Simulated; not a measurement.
# EuFe2As2 (I4/mmm): settings compared

One crystal, EuFe2As2, is run at these levels: RPBE, BLYP; tasks: relaxation of cell and atoms.

All numbers are computed with an electronic-structure code; they aren't measurements. Logs are shortened: lines on timing, memory, paths and dates and some standing lists are left out, and cuts for length are marked.

## (1) The structure

The structure is tetragonal, space group I4/mmm (No. 139). Conventional cell: a = 3.906 Å, b = 3.906 Å, c = 12.125 Å, α = 90.00°, β = 90.00°, γ = 90.00°. Eu (site symmetry 4/mmm) is surrounded by 8 As at 3.23 Å and 8 Fe at 3.61 Å. As (site symmetry 4mm) is surrounded by 4 Fe at 2.38 Å. Around Fe (site symmetry -4m2) lie 4 As at 2.38 Å.

## (2) Relaxation of cell and atoms, RPBE, collinear spin, ferromagnetic start

Contents of input.yaml:

```yaml
crystal:
  lattice:
    - [-1.9531, 1.9531, 6.06235]
    - [1.9531, -1.9531, 6.06235]
    - [1.9531, 1.9531, -6.06235]
  atoms:
    - { symbol: Eu, position: [0.0, 0.0, 0.0], spin: 7.0 }
    - { symbol: As, position: [0.6375, 0.6375, 0.0] }
    - { symbol: As, position: [0.3625, 0.3625, 0.0] }
    - { symbol: Fe, position: [0.75, 0.25, 0.5], spin: 3.0 }
    - { symbol: Fe, position: [0.25, 0.75, 0.5], spin: 3.0 }
hamiltonian:
  xc: rpbe
  pseudopotentials: { kind: paw }
magnetization:
  spin_polarized: true
kpoints:
  mp_grid: { grid: [10, 10, 10] }
scf:
  occupations: { method: fermi_dirac, width: 0.05 }
output:
  forces: true
  stress: true
relax:
  f_tol: 0.01
  max_steps: 40
  cell: { stress_tol: 0.05 }
```

Potentials or basis: built-in PAW.

Launch:

```sh
$ dft run input.yaml --threads 2 --pin off --max-ram 5632MiB --backend cpu --events-out ev --progress --plain --runs-dir out
```

The log of the run:

```text
Warning: RAYON_NUM_THREADS=2 ignored (pool sized by the plan → 2); use --threads N
basis.fft_grid_basis auto: the FFT boxes are laid along the combinations [[1, 0, 1], [0, 1, 1], [0, 0, 1]] of the cell's own vectors, 3.906, 3.906 and 6.662 Å long. The dense box has 27×27×45 points. Along the cell's own vectors, as sized, it would have 45×45×45, 2.78 times as many. Of the 16 symmetry operations that the crystal satisfies within crystal.symmetry.tolerance (time reversal apart; of a slab, those that keep its plane) the dense box along the cell's own vectors carries 16, and the one as laid loses 12 of those. basis.fft_grid_basis: typed keeps the cell's own vectors: state it where this run's energies or levels are differenced outside the engine with another run's, or held beside a run that keeps those vectors.
Engine: dft, x86_64-unknown-linux-gnu
Pseudopotentials: kind: paw
Pseudopotential: Eu, paw, valence charge 17, recommended cutoff 420 eV (normal), Eu.paw
Pseudopotential: As, paw, valence charge 15, recommended cutoff 420 eV (normal), As.paw
Pseudopotential: Fe, paw, valence charge 16, recommended cutoff 420 eV (normal), Fe.paw
Functional definition: RPBE
  parameter kappa = 0.804
  parameter beta = 0.06672455060314922
  exchange = rpbe_x(kappa = kappa, mu = beta*pi^2/3)
  correlation = pbe_c(beta = beta)
Crystal: 5 atoms, lattice volume = 92.502 Å³
Basis set: ecut = 420 eV, 1849 PW (Γ), FFT grids on a1+a3, a2+a3, a3, exchange–correlation on 54×54×90 points (8 copies of the dense FFT grid, shifted against one another)
Bands: 56, of which v1, the nominal top of the filled ones, is band 40 counted from 1 (39 counted from 0)
Symmetry: 16 space group operations
Space group: I4/mmm (ITA 139), of the structure as read, at distance tolerance 4.5e-5 Å
Magnetic group: BNS 139.531 (UNI 1191), of the structure as read, at distance tolerance 4.5e-5 Å
k-points: 102 of 1000
Non-local potential: Eu, projectors of the file, l = 0: 3, l = 1: 2, l = 2: 2, l = 3: 3
Non-local potential: As, projectors of the file, l = 0: 2, l = 1: 2, l = 2: 3, l = 3: 1
Non-local potential: Fe, projectors of the file, l = 0: 3, l = 1: 2, l = 2: 3, l = 3: 1
PAW form: soft (Blöchl's): semilocal exchange-correlation on the pseudo side does not see the compensation charge
PAW frozen core: Eu, regenerated for the run's functional, and the local potential with it (the file was generated under x = pbe(κ = 0.804, μ = 0.2195149727645171), c = pbe(β = 0.06672455060314922))
PAW frozen core: As, regenerated for the run's functional, and the local potential with it (the file was generated under x = pbe(κ = 0.804, μ = 0.2195149727645171), c = pbe(β = 0.06672455060314922))
PAW frozen core: Fe, regenerated for the run's functional, and the local potential with it (the file was generated under x = pbe(κ = 0.804, μ = 0.2195149727645171), c = pbe(β = 0.06672455060314922))
PAW one-centre angular grid: Eu, 590 points (default); XC on 64 Gauss nodes
PAW one-centre angular grid: As, 590 points (default); XC on 64 Gauss nodes
PAW one-centre angular grid: Fe, 590 points (default); XC on 64 Gauss nodes
Initial density: superposition of atomic densities (chi_scale 0.1, normalization cell)
Starting moments: Σ|m| = 13 μB on 3 of 5 sites
Initial wavefunctions: pseudopotential atomic-orbital guess
Functional: x = rpbe, c = pbe(β = 0.06672455060314922)
iter 1 solved again at ethr=1.32e-3 eV; its pass at ethr=3.10e-3 eV (dr2=1.04e0 eV) is discarded
SCF iter   1: F=—  HF=-27472.036652 eV  |F-HF|=—  |Δ(HF+E_count)|=         —  Δρ=2.74e-2 (↑2.74e-2 ↓2.68e-2)  dr2=1.05e0  dr2_m=3.33e-1  M=12.184 μB ∫|m|=12.456 μB  β_m=0.30  ethr=1.32e-3  ⟨swp⟩=1.4  Hψ=52451  notcnv=0
Mixer restart at iter 1: flushing history
preconditioner: auto → Kerker (q_TF=auto, 2.657 Å⁻¹)  [metal: Δε(μ)=0.002 eV  Ē_g=9.751 eV  σ=0.050 eV  W_gap=0.01  n_scr=32 (ndim 8)  ℏωp=24.7 eV  f_vac=0.000  D(μ)=7.17/eV (n_scr^D=78)]
spin=Collinear: Kerker preconditioning applied to the charge; magnetization (m = ρ↑ − ρ↓) channel mixes plain (no charge-response kernel on spin).
SCF iter   2: F=—  HF=-27472.455172 eV  |F-HF|=—  |Δ(HF+E_count)|=   4.19e-1  Δρ=1.80e-2 (↑1.74e-2 ↓1.80e-2)  dr2=8.56e-1  dr2_m=1.60e-1  M=12.039 μB ∫|m|=12.337 μB  β_m=0.47  ethr=1.32e-3  ⟨swp⟩=2.5  Hψ=16030  notcnv=0  defer=1
SCF iter   3: F=—  HF=-27473.417576 eV  |F-HF|=—  |Δ(HF+E_count)|=   9.62e-1  Δρ=1.57e-2 (↑1.15e-2 ↓1.57e-2)  dr2=9.01e-1  dr2_m=8.74e-2  M=11.860 μB ∫|m|=12.201 μB  β_m=0.66  ethr=1.08e-3  ⟨swp⟩=2.2  Hψ=15332  notcnv=0  defer=255
SCF iter   4: F=—  HF=-27474.278251 eV  |F-HF|=—  |Δ(HF+E_count)|=   8.61e-1  Δρ=1.32e-2 (↑4.63e-3 ↓1.32e-2)  dr2=4.92e-1  dr2_m=4.49e-2  M=11.520 μB ∫|m|=11.935 μB  β_m=0.60  ethr=1.08e-3  ⟨swp⟩=3.0  Hψ=17858  notcnv=0  defer=877
SCF iter   5: F=—  HF=-27474.348018 eV  |F-HF|=—  |Δ(HF+E_count)|=   6.98e-2  Δρ=1.20e-2 (↑1.20e-2 ↓6.45e-3)  dr2=2.32e-1  dr2_m=9.17e-3  M=11.401 μB ∫|m|=11.831 μB  β_m=0.93  ethr=6.23e-4  ⟨swp⟩=3.0  Hψ=18817  notcnv=0  defer=892
SCF iter   6: F=—  HF=-27474.368247 eV  |F-HF|=—  |Δ(HF+E_count)|=         —  Δρ=9.30e-3 (↑9.30e-3 ↓2.22e-3)  dr2=6.43e-2  dr2_m=2.43e-2  M=11.290 μB ∫|m|=11.739 μB  β_m=0.93  ethr=2.94e-4  ⟨swp⟩=2.5  Hψ=17959  notcnv=0  defer=901
Mixer restart at iter 6: flushing history
[... 130 lines left out ...]
Mixer restart at iter 3: flushing history
SCF iter   4: F=—  HF=-27474.482616 eV  |F-HF|=—  |Δ(HF+E_count)|=    1.67e1  Δρ=2.58e-2 (↑4.17e-3 ↓2.58e-2)  dr2=2.74e-1  dr2_m=1.81e-1  M=1.671 μB ∫|m|=12.230 μB  β_m=0.65  ethr=6.33e-5  ⟨swp⟩=5.1  Hψ=35913  notcnv=0  defer=41
SCF iter   5: F=—  HF=-27474.408330 eV  |F-HF|=—  |Δ(HF+E_count)|=   7.43e-2  Δρ=6.32e-3 (↑6.32e-3 ↓4.16e-3)  dr2=4.14e-2  dr2_m=4.66e-3  M=1.825 μB ∫|m|=12.123 μB  β_m=0.60  ethr=6.33e-5  ⟨swp⟩=3.0  Hψ=27000  notcnv=0  defer=919
SCF iter   6: F=—  HF=-27474.386500 eV  |F-HF|=—  |Δ(HF+E_count)|=   2.18e-2  Δρ=4.98e-3 (↑2.45e-3 ↓4.98e-3)  dr2=6.35e-3  dr2_m=1.16e-2  M=1.755 μB ∫|m|=12.188 μB  β_m=0.80  ethr=5.24e-5  ⟨swp⟩=2.7  Hψ=22390  notcnv=0  defer=919
SCF iter   7: F=—  HF=-27474.388063 eV  |F-HF|=—  |Δ(HF+E_count)|=   1.56e-3  Δρ=1.51e-3 (↑9.05e-4 ↓1.51e-3)  dr2=7.13e-4  dr2_m=1.18e-3  M=1.754 μB ∫|m|=12.193 μB  β_m=0.82  ethr=8.04e-6  ⟨swp⟩=2.0  Hψ=19070  notcnv=0  defer=933
SCF iter   8: F=—  HF=-27474.388272 eV  |F-HF|=—  |Δ(HF+E_count)|=         —  Δρ=4.29e-4 (↑4.29e-4 ↓2.51e-4)  dr2=6.05e-5  dr2_m=9.36e-5  M=1.748 μB ∫|m|=12.197 μB  ethr=9.03e-7  ⟨swp⟩=2.0  Hψ=20827  notcnv=0  defer=947
Mixer restart at iter 8: flushing history
SCF iter   9: F=—  HF=-27474.476958 eV  |F-HF|=—  |Δ(HF+E_count)|=         —  Δρ=6.91e-6 (↑6.91e-6 ↓2.26e-6)  dr2=2.31e-8  dr2_m=1.19e-8  M=11.936 μB ∫|m|=12.380 μB  β_m=0.82  ethr=4.99e-10  ⟨swp⟩=3.0  Hψ=29379  notcnv=0
SCF iter  10: F=—  HF=-27474.476958 eV  |F-HF|=—  |Δ(HF+E_count)|=   7.48e-8  Δρ=6.32e-6 (↑6.32e-6 ↓2.41e-6)  dr2=4.53e-8  dr2_m=1.08e-8  M=11.936 μB ∫|m|=12.380 μB  β_m=0.82  ethr=2.93e-11  ⟨swp⟩=2.5  Hψ=21419  notcnv=0
SCF iter  11: F=—  HF=-27474.476958 eV  |F-HF|=—  |Δ(HF+E_count)|=   1.15e-8  Δρ=2.44e-6 (↑1.50e-6 ↓2.44e-6)  dr2=1.12e-8  dr2_m=2.76e-9  M=11.936 μB ∫|m|=12.380 μB  β_m=0.91  ethr=2.93e-11  ⟨swp⟩=2.0  Hψ=16703  notcnv=0
SCF iter  12: F=—  HF=-27474.476958 eV  |F-HF|=—  |Δ(HF+E_count)|=   6.08e-9  Δρ=1.86e-6 (↑1.00e-6 ↓1.86e-6)  dr2=8.68e-9  dr2_m=1.42e-9  M=11.936 μB ∫|m|=12.380 μB  β_m=0.96  ethr=1.42e-11  ⟨swp⟩=1.8  Hψ=13632  notcnv=0
SCF iter  13: F=—  HF=-27474.476958 eV  |F-HF|=—  |Δ(HF+E_count)|=  9.46e-10  Δρ=1.97e-6 (↑1.97e-6 ↓7.51e-7)  dr2=3.65e-9  dr2_m=4.01e-10  M=11.936 μB ∫|m|=12.380 μB  β_m=0.76  ethr=1.10e-11  ⟨swp⟩=2.0  Hψ=19457  notcnv=0
SCF iter  14: F=—  HF=-27474.476952 eV  |F-HF|=—  |Δ(HF+E_count)|=   5.93e-6  Δρ=3.09e-7 (↑3.09e-7 ↓2.42e-7)  dr2=4.70e-10  dr2_m=1.10e-11  M=11.936 μB ∫|m|=12.380 μB  β_m=0.78  ethr=4.61e-12  ⟨swp⟩=2.0  Hψ=19635  notcnv=0
SCF iter  15: F=—  HF=-27474.476952 eV  |F-HF|=—  |Δ(HF+E_count)|=  3.13e-10  Δρ=1.70e-7 (↑1.70e-7 ↓1.49e-7)  dr2=6.02e-11  dr2_m=1.02e-11  M=11.936 μB ∫|m|=12.380 μB  β_m=0.78  ethr=1.00e-12  ⟨swp⟩=2.1  Hψ=14991  notcnv=0
SCF iter  16: F=—  HF=-27474.476952 eV  |F-HF|=—  |Δ(HF+E_count)|=  5.09e-11  Δρ=2.31e-7 (↑2.31e-7 ↓1.11e-7)  dr2=4.36e-11  dr2_m=1.69e-11  M=11.936 μB ∫|m|=12.380 μB  β_m=0.89  ethr=1.00e-12  ⟨swp⟩=1.0  Hψ=11424  notcnv=0
SCF iter  17: F=—  HF=-27474.476952 eV  |F-HF|=—  |Δ(HF+E_count)|=  6.55e-11  Δρ=1.44e-7 (↑1.44e-7 ↓8.76e-8)  dr2=4.64e-11  dr2_m=3.31e-12  M=11.936 μB ∫|m|=12.380 μB  β_m=0.94  ethr=1.00e-12  ⟨swp⟩=1.0  Hψ=11424  notcnv=0
SCF iter  18: F=—  HF=-27474.476952 eV  |F-HF|=—  |Δ(HF+E_count)|=  3.64e-11  Δρ=2.30e-7 (↑2.30e-7 ↓8.53e-8)  dr2=5.93e-11  dr2_m=1.23e-11  M=11.936 μB ∫|m|=12.380 μB  β_m=0.97  ethr=1.00e-12  ⟨swp⟩=1.2  Hψ=11517  notcnv=0
SCF iter  19: F=—  HF=-27474.476952 eV  |F-HF|=—  |Δ(HF+E_count)|=  7.28e-12  Δρ=1.62e-7 (↑1.51e-7 ↓1.62e-7)  dr2=8.85e-11  dr2_m=7.37e-12  M=11.936 μB ∫|m|=12.380 μB  β_m=0.95  ethr=1.00e-12  ⟨swp⟩=1.0  Hψ=11424  notcnv=0
SCF iter  20: F=-27474.476952 eV  HF=-27474.476952 eV  |F-HF|=1.46e-11  |Δ(HF+E_count)|=    0.00e0  Δρ=1.09e-7 (↑1.09e-7 ↓2.65e-8)  dr2=1.51e-11  dr2_m=2.63e-12  M=11.936 μB ∫|m|=12.380 μB  ethr=1.00e-12  ⟨swp⟩=2.0  Hψ=30558  notcnv=0
SCF 7 converged in 20 iterations: F = -27474.476952 eV  dr2 = 1.51e-11
relax step   7: F+E_penalty+E_count = -27474.47695205 eV  Δ(F+E_penalty+E_count) = -4.733e-4 eV  max|allowed force component| = 1.721e-3 eV/Å  Δτ_max = 0.0000 Å  P = +0.017 GPa  Ω = 93.767 Å³  stress off target by 1.85e-2 GPa  SCF on the basis re-selected at this cell (its energy is not comparable with the rows above)  (20 SCF iters)
basis re-selected at this cell: Δ(F+E_penalty+E_count) = -4.733e-4 eV, ΔP = -0.001 GPa vs the last step (what re-selecting the basis moved, of the pressure what is left beyond the Pulay correction that the steps carried, after the strain that the cell walked since its last selection, with what the two solves' SCF thresholds leave and, on support functions, any second-order correction that the steps lacked; it is no measure of the basis error at this ecutwfc). The dense FFT grid was sized anew with the basis: this SCF ran on 27×27×48 points, the steps before it on 27×27×45, so part of this shift can come from that change (see relax.cell in the input reference). This SCF's stress stands 1.85e-2 GPa from its target on what of the cell is left free (relax.cell.stress_tol is 5.00e-2 GPa) and its largest allowed force component is 1.72e-3 eV/Å (relax.f_tol is 1.00e-2 eV/Å): within both
SCF converged after 20 iterations
Magnetization: 11.9360 μB (45.4680 up, 33.5320 down)
Absolute magnetization: 12.3824 μB (∫|ρ↑−ρ↓|, with the PAW one-centre terms)
Spin contamination: 0.1902 ħ² per cell (⟨S²⟩ above its minimum at these occupations)
Per-site moments (μB) at R_I (Å): [(6.75988350664378, 1.3130424012167516), (-0.049641689903693616, 1.0133854372882036), (-0.04964168990369388, 1.0133854372882036), (2.4663454039564834, 1.0133854372882036), (2.4663454039564834, 1.0133854372882036)]
Free energy (F): -27474.476952 eV
Harris-Foulkes:  -27474.476952 eV  (|F-HF|=1.46e-11)
Internal energy: -27474.439690 eV  (E = F + TS)
E sigma→0 (E₀):  -27474.458321 eV
Entropy (-TS):   -0.037262 eV (-7.452 meV/atom)
Fermi energy:    13.832339 eV
--- Per-component energies (eV) ---
  E_band       = -908.730277
  E_kinetic    = 1259.370123
  E_local      = -10536.182845  (includes V_loc(G=0)·N_el)
  E_nonlocal   = -435.130097
  E_hartree    = 4911.129349
  E_xc         = -573.440116
  E_vxc        = -666.275995  (∫ρ·V_xc dr)
  E_paw        = -12823.061494  (= ΣΔE_a)
  E_vpaw       = -352.772034  (= ΣTr[D̂ρ^β])
  E_aug_tail   = 0.001866  (compensation charges beyond the density's cutoff)
  E_ewald      = -9276.433252
  E_core_change = -0.693224  (= ΣΔE_core)
  E_smearing   = -0.037262  (= −TS)
  E_closure    = -0.000000  (closes the sum)
  Σ components = -27474.476952   (vs F -27474.476952, Δ=0.00e0)
--- Forces (eV/Å), atoms counted from 1 ---
  atom   1  Eu     0.00000000     0.00000000     0.00000000
  atom   2  As     0.00000000    -0.00000000    -0.00172127
  atom   3  As     0.00000000    -0.00000000     0.00172127
  atom   4  Fe     0.00000000    -0.00000000     0.00000000
  atom   5  Fe     0.00000000     0.00000000     0.00000000
  max |Σ_I F_I| component: 3.14e-18 eV/Å
--- Stress (GPa, compression-positive) ---
        0.015927       0.000000      -0.000000
        0.000000       0.015927       0.000000
       -0.000000       0.000000       0.018522
  P = ⅓ Tr σ = 0.0168 GPa (0.168 kbar)
--- Relaxed structure (6 steps of the walk, 6 accepted, 1 SCFs on fresh bases) ---
  F+E_penalty+E_count = -27474.47695205 eV   max|allowed force component| = 1.721e-3 eV/Å   (the final SCF, on the basis selected at the relaxed cell)
  cell:  # Å, volume = 93.7668 Å³
    - [-1.9526477975473888, 1.9526477975473888, 6.148104633197922]
    - [1.9526477975473888, -1.9526477975473888, 6.148104633197922]
    - [1.9526477975473888, 1.9526477975473888, -6.148104633197922]
  atoms:
    - { symbol: Eu, position: [-3.4337644167231656e-19, -3.4337644167231627e-19, 2.1888473990428014e-34] }
    - { symbol: As, position: [0.6287589090683634, 0.6287589090683634, 5.915241459865923e-34] }
    - { symbol: As, position: [0.3712410909316366, 0.3712410909316366, 2.661088521827352e-34] }
    - { symbol: Fe, position: [0.75, 0.25, 0.5] }
    - { symbol: Fe, position: [0.25, 0.75, 0.5] }
```

Run time: 4.4 min. Hardware: 2 threads of Intel Xeon Platinum 8375C at 2.90GHz (Ice Lake), shared host; peak memory 1.4 GiB.

Results:

```
Free energy                            : -27474.4770 eV
Relaxed volume                         : 18.75 Å³/atom
Relaxed cell                           : a = 6.740 Å, b = 6.740 Å, c = 6.740 Å, α = 146.32°, β = 146.32°, γ = 48.38°
Space group after relaxing (to 0.05 Å) : I4/mmm (No. 139)
Energy gained by relaxing              : 21.2 meV/atom
Ionic steps                            : 7
Pressure after relaxing                : 0.0 GPa
Net moment                             : 11.94 μB per cell
Absolute moment                        : 12.38 μB per cell
Site moments                           : Eu +6.76; As -0.05; Fe +2.47 μB
```

The path:
| step | energy change (eV) | largest force (eV/Å) | volume (Å³) |
| --- | --- | --- | --- |
| 1 | 0.0000 | 0.7759 | 92.50 |
| 2 | -0.0642 | 0.4818 | 91.33 |
| 3 | -0.0899 | 0.3042 | 94.22 |
| 4 | -0.1043 | 0.0048 | 93.81 |
| 5 | -0.1052 | 0.0135 | 93.70 |
| 6 | -0.1056 | 0.0018 | 93.77 |
| 7 | -0.1061 | 0.0017 | 93.77 |

Final structure:
```yaml
crystal:
  lattice:
    - [-1.95265, 1.95265, 6.14810]
    - [1.95265, -1.95265, 6.14810]
    - [1.95265, 1.95265, -6.14810]
  atoms:
    - { symbol: Eu, position: [0.00000, 0.00000, 0.00000] }
    - { symbol: As, position: [0.62876, 0.62876, 0.00000] }
    - { symbol: As, position: [0.37124, 0.37124, 0.00000] }
    - { symbol: Fe, position: [0.75000, 0.25000, 0.50000] }
    - { symbol: Fe, position: [0.25000, 0.75000, 0.50000] }
```

Caveat: the plane-wave basis is chosen anew once the cell has moved, so the energies of steps on either side of that aren't comparable; spin-orbit coupling is left out, which moves the levels of the heavy elements; without U or exact exchange the f levels are misplaced, which can close gaps and shift moments and volumes; only a ferromagnetic start was run, and an antiferromagnetic order may lie lower in energy; the PAW data sets come from PBE, with cores solved anew for the run's functional, which leaves a small shift of forces and pressure.

## (3) Relaxation of cell and atoms, BLYP, collinear spin, ferromagnetic start

input.yaml, as its differences from that of step 2:

```diff
@@ -12,3 +12,3 @@
 hamiltonian:
-  xc: rpbe
+  xc: blyp
   pseudopotentials: { kind: paw }
@@ -23,2 +23,6 @@
   stress: true
+  write_density: true
+  write_potential: true
+  elf: true
+  volumetric_format: npy
 relax:
```

Potentials or basis: built-in PAW.

Launch:

```sh
$ dft run input.yaml --threads 2 --pin off --max-ram 5632MiB --backend cpu --events-out ev --progress --plain --runs-dir out
```

Wall time 3.1 min (2 threads of AMD EPYC 9R45 (Zen 5), shared host); peak memory 1.4 GiB.

It converged, with:

```yaml
Free_energy: -27499.8544 eV
Relaxed_volume: 18.60 Å³/atom
Relaxed_cell: a = 6.461 Å, b = 6.461 Å, c = 6.461 Å, α = 143.93°, β = 143.93°, γ = 51.93°
Space_group_after_relaxing_to_0.05_Å: I4/mmm (No. 139)
Energy_gained_by_relaxing: 17.8 meV/atom
Ionic_steps: 9
Pressure_after_relaxing: 0.0 GPa
Band_gap_on_the_k_mesh: none (metal or under the smearing width)
Net_moment: 6.80 μB per cell
Absolute_moment: 7.15 μB per cell
Site_moments: Eu +6.79; As -0.01; Fe -0.06 μB
```

Step by step:
| step | energy change (eV) | largest force (eV/Å) | volume (Å³) |
| --- | --- | --- | --- |
| 1 | 0.0000 | 0.5862 | 92.50 |
| 2 | -0.0322 | 0.2009 | 95.35 |
| 3 | -0.0520 | 0.1461 | 94.24 |
| 4 | -0.0776 | 0.0308 | 93.33 |
| 5 | -0.0874 | 0.1117 | 92.68 |
| 6 | -0.0882 | 0.0676 | 92.86 |
| 7 | -0.0886 | 0.0046 | 92.82 |
| 8 | -0.0885 | 0.0016 | 92.98 |
| 9 | -0.0892 | 0.0015 | 92.98 |

Final structure:
```cif
data_structure
_symmetry_space_group_name_H-M 'P 1'
_symmetry_Int_Tables_number 1
_cell_length_a 6.4613
_cell_length_b 6.4613
_cell_length_c 6.4613
_cell_angle_alpha 143.930
_cell_angle_beta 143.930
_cell_angle_gamma 51.931
_cell_volume 92.98
loop_
_atom_site_label
_atom_site_type_symbol
_atom_site_fract_x
_atom_site_fract_y
_atom_site_fract_z
_atom_site_occupancy
Eu1 Eu 0.00000 0.00000 0.00000 1
As1 As 0.64537 0.64537 0.00000 1
As2 As 0.35463 0.35463 0.00000 1
Fe1 Fe 0.75000 0.25000 0.50000 1
Fe2 Fe 0.25000 0.75000 0.50000 1
```

Levels at points of the mesh, in eV from the Fermi level:
Spin up:
```tsv
k point	band 39	band 40	band 41	band 42	band 43	band 44	band 45	band 46	band 47	band 48
(0.00, 0.00, 0.00)	-0.34	-0.19	-0.17	-0.12	-0.12	0.09	0.58	2.24	2.48	2.48
(0.00, 0.00, -0.50)	-0.42	-0.38	-0.35	-0.31	-0.28	-0.25	-0.07	0.80	0.80	3.23
(0.00, -0.50, 0.00)	-0.41	-0.38	-0.37	-0.33	-0.22	0.73	0.75	1.46	2.15	2.75
(-0.50, -0.50, -0.50)	-0.39	-0.39	-0.16	0.23	0.23	0.58	0.61	1.10	2.36	2.36
```
Spin down:
```
              k point  band 34  band 35  band 36  band 37  band 38  band 39
   (0.00, 0.00, 0.00)    -0.19    -0.12    -0.12     0.54     0.68     2.25
  (0.00, 0.00, -0.50)    -0.75    -0.71    -0.47    -0.36    -0.36     0.75
  (0.00, -0.50, 0.00)    -1.04    -0.76    -0.63     0.92     0.92     1.23
(-0.50, -0.50, -0.50)    -0.15     0.06     0.06     0.43     0.54     1.50
```

Caveat: the plane-wave basis is chosen anew once the cell has moved, so the energies of steps on either side of that aren't comparable; spin-orbit coupling is left out, which moves the levels of the heavy elements; without U or exact exchange the f levels are misplaced, which can close gaps and shift moments and volumes; only a ferromagnetic start was run, and an antiferromagnetic order may lie lower in energy; the PAW data sets come from PBE, with cores solved anew for the run's functional, which leaves a small shift of forces and pressure. The state reached can hang on the start; a lower one may exist.
